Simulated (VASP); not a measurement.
# CsH (Fm-3m) in VASP: further runs, part 2 of 2

VASP 6.6.1. The steps go on from the part before.

## 5. Band structure, PBEsol

File INCAR:

```
SYSTEM = CsH
ALGO = Fast
EDIFF = 1E-6
ENCUT = 520
GGA = PS
ISIF = 2
ISMEAR = 0
LASPH = .TRUE.
LCHARG = .FALSE.
LREAL = .FALSE.
LWAVE = .FALSE.
NELM = 60
PREC = Accurate
SIGMA = 0.02
```

File KPOINTS:

```
k-points
0
G
  8 8 8
  0 0 0
```

File POSCAR:

```
CsH
1.0
    0.0000000000      3.1880000000      3.1880000000
    3.1880000000      0.0000000000      3.1880000000
    3.1880000000      3.1880000000      0.0000000000
Cs H
1 1
Direct
    0.0000000000      0.0000000000      0.0000000000
    0.5000000000      0.5000000000      0.5000000000
```

File KPOINTS_OPT:

```
path GXWKGLUWLK,UX
20
line-mode
reciprocal
 0.0000000000  0.0000000000  0.0000000000  G
 0.5000000000  0.0000000000  0.5000000000  X

 0.5000000000  0.0000000000  0.5000000000  X
 0.5000000000  0.2500000000  0.7500000000  W

 0.5000000000  0.2500000000  0.7500000000  W
 0.3750000000  0.3750000000  0.7500000000  K

 0.3750000000  0.3750000000  0.7500000000  K
 0.0000000000  0.0000000000  0.0000000000  G

 0.0000000000  0.0000000000  0.0000000000  G
 0.5000000000  0.5000000000  0.5000000000  L

 0.5000000000  0.5000000000  0.5000000000  L
 0.6250000000  0.2500000000  0.6250000000  U

 0.6250000000  0.2500000000  0.6250000000  U
 0.5000000000  0.2500000000  0.7500000000  W

 0.5000000000  0.2500000000  0.7500000000  W
 0.5000000000  0.5000000000  0.5000000000  L

 0.5000000000  0.5000000000  0.5000000000  L
 0.3750000000  0.3750000000  0.7500000000  K

 0.6250000000  0.2500000000  0.6250000000  U
 0.5000000000  0.0000000000  0.5000000000  X
```

Potentials or basis: VASP PAW PBE potentials, release 64 (Cs_sv, H).

On the command line:

```console
$ cat potpaw_PBE.64/Cs_sv/POTCAR potpaw_PBE.64/H/POTCAR > POTCAR
$ mpirun -np 1 vasp_std > vasp.out
```

OUTCAR:

```text
SYSTEM = CsH
   EDIFF = 1E-6
   ENCUT = 520
   GGA = PS
   ISIF = 2
   ISMEAR = 0
   LASPH = .TRUE.
   LREAL = .FALSE.
   NELM = 60
   PREC = Accurate

 ion  position               nearest neighbor table
   1  0.000  0.000  0.000-
   2  0.500  0.500  0.500-

  LATTYP: Found a face centered cubic cell.
 ALAT       =     6.3760000000

  Lattice vectors:

 A1 = (   0.0000000000,   3.1880000000,   3.1880000000)
 A2 = (   3.1880000000,   0.0000000000,   3.1880000000)
 A3 = (   3.1880000000,   3.1880000000,   0.0000000000)

Analysis of symmetry for initial positions (statically):
=====================================================================
 Subroutine PRICEL returns:
 Original cell was already a primitive cell.

 Routine SETGRP: Setting up the symmetry group for a
 face centered cubic supercell.

 Subroutine GETGRP returns: Found 48 space group operations
 (whereof 48 operations were pure point group operations)
 out of a pool of 48 trial point group operations.

The static configuration has the point symmetry O_h .

Analysis of symmetry for dynamics (positions and initial velocities):
=====================================================================
 Subroutine PRICEL returns:
 Original cell was already a primitive cell.

 Routine SETGRP: Setting up the symmetry group for a
 face centered cubic supercell.

 Subroutine GETGRP returns: Found 48 space group operations
 (whereof 48 operations were pure point group operations)
 out of a pool of 48 trial point group operations.

The dynamic configuration has the point symmetry O_h .

 Subroutine INISYM returns: Found 48 space group operations
 (whereof 48 operations are pure point group operations),
 and found     1 'primitive' translations

----------------------------------------------------------------------------------------

                                     Primitive cell

  volume of cell :      64.8015

  direct lattice vectors                    reciprocal lattice vectors
     0.000000000  3.188000000  3.188000000    -0.156838143  0.156838143  0.156838143
     3.188000000  0.000000000  3.188000000     0.156838143 -0.156838143  0.156838143
     3.188000000  3.188000000  0.000000000     0.156838143  0.156838143 -0.156838143

  length of vectors
     4.508512837  4.508512837  4.508512837     0.271651632  0.271651632  0.271651632

  position of ions in fractional coordinates (direct lattice)
     0.000000000  0.000000000  0.000000000
     0.500000000  0.500000000  0.500000000

  ion indices of the primitive-cell ions
   primitive index   ion index
                 1           1
                 2           2

----------------------------------------------------------------------------------------

 KPOINTS: k-points

Automatic generation of k-mesh.
 Grid dimensions read from file:
 generate k-points for:    8    8    8

 Generating k-lattice:

  Cartesian coordinates                     Fractional coordinates (reciprocal lattice)
    -0.019604768  0.019604768  0.019604768     0.125000000  0.000000000  0.000000000
     0.019604768 -0.019604768  0.019604768     0.000000000  0.125000000  0.000000000
     0.019604768  0.019604768 -0.019604768     0.000000000  0.000000000  0.125000000

  Length of vectors
     0.033956454  0.033956454  0.033956454

  Shift w.r.t. Gamma in fractional coordinates (k-lattice)
     0.000000000  0.000000000  0.000000000

 Subroutine IBZKPT returns following result:
 ===========================================

 Found     29 irreducible k-points:

 Following reciprocal coordinates:
            Coordinates               Weight
  0.000000  0.000000  0.000000      1.000000
  0.125000  0.000000  0.000000      8.000000
  0.250000  0.000000  0.000000      8.000000
  0.375000  0.000000  0.000000      8.000000
  0.500000  0.000000  0.000000      4.000000
  0.125000  0.125000  0.000000      6.000000
[... 16 lines left out ...]
  0.500000  0.250000  0.125000     48.000000
 -0.375000  0.250000  0.125000     24.000000
 [... further k-points ...]
[... 28 lines left out ...]
   PSTRESS=    0.0 pullay stress
   NELECT =      10.0000    total number of electrons
   NUPDOWN=      -1.0000    fix difference up-down
   EMIN   =  10.00;   EMAX   =-10.00  energy-range for DOS
   EFERMI =   0.00;   METHOD = LEGACY
   ISMEAR =     0;   SIGMA  =   0.02  broadening in eV -4-tet -1-fermi 0-gaus
   EFERMI_NEDOS =   21; number of points for ismear=-14 and -15
   IALGO  =     68    algorithm
   IMIX   =      4    mixing-type and parameters
     AMIX     =   0.40;   BMIX     =  1.00
     AMIX_MAG =   1.60;   BMIX_MAG =  1.00
  volume/ion in A,a.u.               =      32.40       218.65
  Fermi-wavevector in a.u.,A,eV,Ry     =   0.878105  1.659378 10.491026  0.771069
  Thomas-Fermi vector in A             =   1.998146
   LORBIT       =      0    0 simple, 1 ext, 2 COOP (PROOUT), +10 PAW based schemes
   GGA     = PS    functional components
   LHFCALC =     F    Hartree Fock is set to
   AEXX    =    0.0000 exact exchange contribution
   IVDW    =     0    specifies the selected vdW correction
   LEPSILON=     F    determine dielectric tensor
   LRPA    =     F    only Hartree local field effects (RPA)
 non-spin polarized calculation
 RMM-DIIS sequential band-by-band and
 Gauss-broadening in eV      SIGMA  =   0.02
  energy-cutoff  :      520.00
  volume of cell :       64.80
 maximum number of plane-waves:      1807
 NGX is ok and might be reduce to    36
   NGX = 17   NGY = 17   NGZ = 17

 number of electron      10.0000000 magnetization

 number of electron       9.9999999 magnetization

 Free energy of the ion-electron system (eV)
  ---------------------------------------------------
  ext. energy  EPLUGINS =         0.00000000
  ---------------------------------------------------
  free energy    TOTEN  =        -4.58383661 eV

  energy without entropy =       -4.58383661  energy(sigma->0) =       -4.58383661

 E-fermi :   0.1641     XC(G=0):  -7.3985

 val. band max:        0.0625171302   @ k =   0.5000   0.0000   0.0000
 cond. band min:       2.1893914666   @ k =   0.5000   0.0000   0.0000
 fundamental gap:      2.1268743364
 Fermi energy:         0.1640793069

 k-point     1 :       0.0000    0.0000    0.0000
  band No.  band energies     occupation
      1     -21.3973      2.00000
      2      -7.8370      2.00000
      3      -7.8370      2.00000
      4      -7.8370      2.00000
      5      -1.7275      2.00000
      6       5.1856      0.00000
      7       5.1856      0.00000
      8       5.1856      0.00000
      9       5.8623      0.00000
[... 265 lines left out ...]
 k-point    24 :      -0.3750    0.2500    0.1250
  band No.  band energies     occupation
      1     -21.3065      2.00000
      2      -8.5577      2.00000
      3      -8.1459      2.00000
      4      -8.0016      2.00000
      5      -0.3402      2.00000
      6       2.9781      0.00000
      7       4.4592      0.00000
      8       5.3461      0.00000
      9       7.4290      0.00000

 [... further k-points ...]

------------------------ aborting loop because EDIFF is reached ----------------------------------------

  FORCE on cell =-STRESS in cart. coord.  units (eV):
  Direction    XX          YY          ZZ          XY          YZ          ZX
  --------------------------------------------------------------------------------------
  -------------------------------------------------------------------------------------
  Total       -0.2033317     -0.2033317     -0.2033317      0.0000000      0.0000000      0.0000000
  in kB       -5.0272536     -5.0272536     -5.0272536      0.0000000      0.0000000      0.0000000
  external PRESSURE =      -5.0272536 kB  Pullay stress =       0.0000000 kB

 VOLUME and BASIS-vectors are now :
 -----------------------------------------------------------------------------
  energy-cutoff  :      520.00
  volume of cell :       64.80
      direct lattice vectors                 reciprocal lattice vectors
     0.000000000  3.188000000  3.188000000    -0.156838143  0.156838143  0.156838143
     3.188000000  0.000000000  3.188000000     0.156838143 -0.156838143  0.156838143
     3.188000000  3.188000000  0.000000000     0.156838143  0.156838143 -0.156838143

 POSITION                                       TOTAL-FORCE (eV/Angst)
 -----------------------------------------------------------------------------------
      0.00000      0.00000      0.00000         0.000000     -0.000000      0.000000
      3.18800      3.18800      3.18800        -0.000000      0.000000     -0.000000
 -----------------------------------------------------------------------------------
    total drift:                               -0.000000      0.000000      0.000000

  FREE ENERGIE OF THE ION-ELECTRON SYSTEM (eV)
  ---------------------------------------------------
  free  energy   TOTEN  =        -4.5838366076 eV

  energy  without entropy=       -4.5838366076  energy(sigma->0) =       -4.58383661
```

Wall time 53 s (1 thread of Intel Xeon Platinum 8259CL at 2.50GHz (Skylake/Cascade Lake), shared host); peak memory 0.22 GiB.

Results:

* Free energy: -4.5838 eV
* Pressure: -0.5 GPa
* Band gap on the k mesh: 2.13 eV, direct
* Band gap along the path: 2.13 eV, direct

Levels at the corners of the path, in eV from the valence-band top:
| point | band 2 | band 3 | band 4 | band 5 | band 6 | band 7 | band 8 | band 9 |
| --- | --- | --- | --- | --- | --- | --- | --- | --- |
| Γ | -7.90 | -7.90 | -7.90 | -1.79 | 5.12 | 5.12 | 5.12 | 5.80 |
| X | -8.62 | -8.17 | -8.17 | -1.19 | 3.04 | 5.49 | 7.95 | 8.22 |
| X | -8.62 | -8.17 | -8.17 | -1.19 | 3.04 | 5.49 | 7.95 | 8.22 |
| W | -8.41 | -8.41 | -8.22 | -0.75 | 4.07 | 4.07 | 5.11 | 8.30 |
| W | -8.41 | -8.41 | -8.22 | -0.75 | 4.07 | 4.07 | 5.11 | 8.30 |
| K | -8.50 | -8.38 | -8.11 | -0.79 | 3.33 | 4.73 | 6.18 | 6.69 |
| K | -8.50 | -8.38 | -8.11 | -0.79 | 3.33 | 4.73 | 6.18 | 6.68 |
| Γ | -7.90 | -7.90 | -7.90 | -1.79 | 5.12 | 5.12 | 5.12 | 5.80 |
| Γ | -7.90 | -7.90 | -7.90 | -1.79 | 5.12 | 5.12 | 5.12 | 5.80 |
| L | -8.75 | -7.99 | -7.99 | 0.00 | 2.13 | 4.66 | 4.66 | 7.21 |
| L | -8.75 | -7.99 | -7.99 | 0.00 | 2.13 | 4.66 | 4.66 | 7.21 |
| U | -8.50 | -8.38 | -8.11 | -0.79 | 3.33 | 4.73 | 6.18 | 6.68 |
| U | -8.50 | -8.38 | -8.11 | -0.79 | 3.33 | 4.73 | 6.18 | 6.68 |
| W | -8.41 | -8.41 | -8.22 | -0.75 | 4.07 | 4.07 | 5.11 | 8.30 |
| W | -8.41 | -8.41 | -8.22 | -0.75 | 4.07 | 4.07 | 5.11 | 8.30 |
| L | -8.75 | -7.99 | -7.99 | 0.00 | 2.13 | 4.66 | 4.66 | 7.21 |
| L | -8.75 | -7.99 | -7.99 | 0.00 | 2.13 | 4.66 | 4.66 | 7.21 |
| K | -8.50 | -8.38 | -8.11 | -0.79 | 3.33 | 4.73 | 6.18 | 6.68 |
| U | -8.50 | -8.38 | -8.11 | -0.79 | 3.33 | 4.73 | 6.18 | 6.68 |
| X | -8.62 | -8.17 | -8.17 | -1.19 | 3.04 | 5.49 | 7.95 | 8.24 |

Caveat: the PAW data sets were made with another functional, which shifts forces and pressure a little; spin-orbit coupling is left out, which moves the levels of the heavy elements.

## 6. Equation of state, HSE06, 31.68 Å³/atom (a relaxed cell with its volume scaled by 0.96)

File POSCAR:

```
CsH                                     
1.0
    0.0000000000      3.1640427399      3.1640427399
    3.1640427399     -0.0000000000      3.1640427399
    3.1640427399      3.1640427399     -0.0000000000
  Cs              H             
     1     1
Direct
     0.0000000000000000    0.0000000000000000    0.0000000000000000
     0.5000000000000000    0.5000000000000000    0.5000000000000000
```

File INCAR.step1:

```
SYSTEM = CsH
ALGO = Normal
EDIFF = 1E-5
ENCUT = 520
GGA = PE
ISIF = 2
ISMEAR = 0
KPAR = 4
LASPH = .True.
LCHARG = .False.
LREAL = .False.
LWAVE = .True.
NELM = 80
PREC = Accurate
SIGMA = 0.02
```

File INCAR.step2:

```
SYSTEM = CsH
ALGO = Normal
EDIFF = 1E-6
ENCUT = 520
GGA = PE
HFSCREEN = 0.2
ISIF = 2
ISMEAR = 0
ISTART = 1
KPAR = 4
LASPH = .True.
LCHARG = .False.
LHFCALC = .True.
LREAL = .False.
LWAVE = .False.
NELM = 80
PREC = Accurate
PRECFOCK = Fast
SIGMA = 0.02
```

File KPOINTS:

```
k-points
0
Gamma
  6 6 6
  0 0 0
```

Potentials or basis: VASP PAW PBE potentials, release 64 (Cs_sv, H).

On the command line:

```console
$ cat potpaw_PBE.64/Cs_sv/POTCAR potpaw_PBE.64/H/POTCAR > POTCAR
$ cp INCAR.step1 INCAR
$ mpirun -np 4 vasp_std > vasp.out
$ cp INCAR.step2 INCAR
$ mpirun -np 4 vasp_std > vasp.out
```

It took 69 s on 4 MPI ranks of Intel Xeon 6975P-C (Granite Rapids), shared host; peak memory 0.31 GiB.

Results (log left out):

```
Free energy            : -5.2097 eV
Pressure               : 0.4 GPa
Band gap on the k mesh : 3.24 eV, direct
```

Caveat: the PAW data sets were made with another functional, which shifts forces and pressure a little; spin-orbit coupling is left out, which moves the levels of the heavy elements.

## 7. Equation of state, HSE06, 32.34 Å³/atom (a relaxed cell with its volume scaled by 0.98)

File POSCAR:

```
CsH                                     
1.0
    0.0000000000      3.1858644139      3.1858644139
    3.1858644139     -0.0000000000      3.1858644139
    3.1858644139      3.1858644139     -0.0000000000
  Cs              H             
     1     1
Direct
     0.0000000000000000    0.0000000000000000    0.0000000000000000
     0.5000000000000000    0.5000000000000000    0.5000000000000000
```

INCAR.step1 is that of step 6.

INCAR.step2 is that of step 6.

KPOINTS is that of step 6.

On the command line:

```console
$ cat potpaw_PBE.64/Cs_sv/POTCAR potpaw_PBE.64/H/POTCAR > POTCAR
$ cp INCAR.step1 INCAR
$ mpirun -np 4 vasp_std > vasp.out
$ cp INCAR.step2 INCAR
$ mpirun -np 4 vasp_std > vasp.out
```

It took 69 s on 4 MPI ranks of Intel Xeon 6975P-C (Granite Rapids), shared host; peak memory 0.31 GiB.

It converged, with:

| Quantity | Value |
| --- | --- |
| Free energy | -5.2121 eV |
| Pressure | 0.2 GPa |
| Band gap on the k mesh | 3.27 eV, direct |

Caveat: the PAW data sets were made with another functional, which shifts forces and pressure a little; spin-orbit coupling is left out, which moves the levels of the heavy elements.

## 8. Equation of state, HSE06, 33.00 Å³/atom

File POSCAR:

```
CsH                                     
1.0
    0.0000000000      3.2073911778      3.2073911778
    3.2073911778     -0.0000000000      3.2073911778
    3.2073911778      3.2073911778     -0.0000000000
  Cs              H             
     1     1
Direct
     0.0000000000000000    0.0000000000000000    0.0000000000000000
     0.5000000000000000    0.5000000000000000    0.5000000000000000
```

INCAR.step1 is that of step 7.

INCAR.step2 is that of step 7.

KPOINTS is that of step 7.

On the command line:

```console
$ cat potpaw_PBE.64/Cs_sv/POTCAR potpaw_PBE.64/H/POTCAR > POTCAR
$ cp INCAR.step1 INCAR
$ mpirun -np 4 vasp_std > vasp.out
$ cp INCAR.step2 INCAR
$ mpirun -np 4 vasp_std > vasp.out
```

Wall time 86 s (4 MPI ranks of Intel Xeon 6975P-C (Granite Rapids), shared host); peak memory 0.31 GiB.

Results (log left out):

- Free energy: -5.2128 eV
- Pressure: 0.0 GPa
- Band gap on the k mesh: 3.29 eV, direct

Caveat: the PAW data sets were made with another functional, which shifts forces and pressure a little; spin-orbit coupling is left out, which moves the levels of the heavy elements.

## 9. Equation of state, HSE06, 33.66 Å³/atom (a relaxed cell with its volume scaled by 1.02)

File POSCAR:

```
CsH                                     
1.0
    0.0000000000      3.2286327980      3.2286327980
    3.2286327980     -0.0000000000      3.2286327980
    3.2286327980      3.2286327980     -0.0000000000
  Cs              H             
     1     1
Direct
     0.0000000000000000    0.0000000000000000    0.0000000000000000
     0.5000000000000000    0.5000000000000000    0.5000000000000000
```

INCAR.step1 is that of step 8.

INCAR.step2 is that of step 8.

KPOINTS is that of step 8.

Potentials or basis: VASP PAW PBE potentials, release 64 (Cs_sv, H).

On the command line:

```console
$ cat potpaw_PBE.64/Cs_sv/POTCAR potpaw_PBE.64/H/POTCAR > POTCAR
$ cp INCAR.step1 INCAR
$ mpirun -np 4 vasp_std > vasp.out
$ cp INCAR.step2 INCAR
$ mpirun -np 4 vasp_std > vasp.out
```

Run time: 76 s. Hardware: 4 MPI ranks of Intel Xeon 6975P-C (Granite Rapids), shared host; peak memory 0.31 GiB.

The run converged. Its results:

- Free energy: -5.2119 eV
- Pressure: -0.2 GPa
- Band gap on the k mesh: 3.30 eV, direct

Caveat: the PAW data sets were made with another functional, which shifts forces and pressure a little; spin-orbit coupling is left out, which moves the levels of the heavy elements.

## 10. Equation of state, HSE06, 34.32 Å³/atom (a relaxed cell with its volume scaled by 1.04)

File POSCAR:

```
CsH                                     
1.0
    0.0000000000      3.2495985335      3.2495985335
    3.2495985335     -0.0000000000      3.2495985335
    3.2495985335      3.2495985335     -0.0000000000
  Cs              H             
     1     1
Direct
     0.0000000000000000    0.0000000000000000    0.0000000000000000
     0.5000000000000000    0.5000000000000000    0.5000000000000000
```

INCAR.step1 is that of step 9.

INCAR.step2 is that of step 9.

KPOINTS is that of step 9.

On the command line:

```console
$ cat potpaw_PBE.64/Cs_sv/POTCAR potpaw_PBE.64/H/POTCAR > POTCAR
$ cp INCAR.step1 INCAR
$ mpirun -np 4 vasp_std > vasp.out
$ cp INCAR.step2 INCAR
$ mpirun -np 4 vasp_std > vasp.out
```

It took 78 s on 4 MPI ranks of Intel Xeon 6975P-C (Granite Rapids), shared host; peak memory 0.31 GiB.

It converged, with:

* Free energy: -5.2097 eV
* Pressure: -0.4 GPa
* Band gap on the k mesh: 3.32 eV, direct

Caveat: the PAW data sets were made with another functional, which shifts forces and pressure a little; spin-orbit coupling is left out, which moves the levels of the heavy elements.

## 11. Equation of state, HSE06

This run uses another cell than the first one, of 33.00 Å³/atom, 1.018 times its volume.

This step only gathers the single runs of the series.

Results:

- Equilibrium volume: 32.95 Å³/atom
- Bulk modulus: 9.5 GPa
- Pressure derivative of the bulk modulus: 4.3 (rough: it moves with the points fitted)

Energy against volume, from the lowest point:
| volume (Å³/atom) | energy (meV/atom) |
| --- | --- |
| 31.676 | 1.56 |
| 32.336 | 0.35 |
| 32.996 | 0.00 |
| 33.655 | 0.43 |
| 34.315 | 1.57 |

Caveat: the PAW data sets were made with another functional, which shifts forces and pressure a little.

## 12. The runs side by side

| task | level | potentials or basis | cell | k mesh | cutoff (eV) | smearing | ladder | grid for exact exchange (PRECFOCK) | exchange at q = 0 | share of exact exchange | cutoff of the response function | mesh quality | gap on the mesh (eV) | pressure (GPa) |
| --- | --- | --- | --- | --- | --- | --- | --- | --- | --- | --- | --- | --- | --- | --- |
| band structure | PBE0 | VASP PAW PBE potentials, release 64 (Cs_sv, H) | Fm-3m, 32.4 Å³/atom | 6 × 6 × 6 | 520 | gaussian 0.02 eV | gaps | Fast | truncated | - | - | not flagged | 3.96 | 0.1 |
| band structure | r2SCAN-EpsX | VASP PAW PBE potentials, release 64 (Cs_sv, H) | Fm-3m, 32.4 Å³/atom | 6 × 6 × 6 | 520 | gaussian 0.02 eV | gaps | Fast | truncated | 0.3259 | - | not flagged | 4.57 | -0.1 |
| G0W0 quasiparticle levels | r2SCAN | VASP PAW PBE potentials, release 64 (Cs_sv_GW, H_GW) | Fm-3m, 32.4 Å³/atom | 4 × 4 × 4 | 500 | gaussian 0.01 eV | - | - | - | - | 100 | coarse | - | - |
| band structure | PBEsol | VASP PAW PBE potentials, release 64 (Cs_sv, H) | Fm-3m, 32.4 Å³/atom | 8 × 8 × 8 | 520 | gaussian 0.02 eV | free | - | - | - | - | not flagged | 2.13 | -0.5 |
| equation of state | HSE06 | VASP PAW PBE potentials, release 64 (Cs_sv, H) | Fm-3m, 33.0 Å³/atom | 6 × 6 × 6 | 520 | gaussian 0.02 eV | gaps | Fast | - | - | - | not flagged | - | - |

Alike in all rows: no spin polarisation.

Caveats: some runs use coarse meshes; the PAW data sets were made with another functional, which shifts forces and pressure a little; spin-orbit coupling is left out, which moves the levels of the heavy elements (some runs); bands, screening cutoff and mesh are small and nothing is extrapolated, so the quasiparticle values aren't converged (some runs).

Total energies depend on the potentials used, so only differences within one code and one set of settings carry meaning.
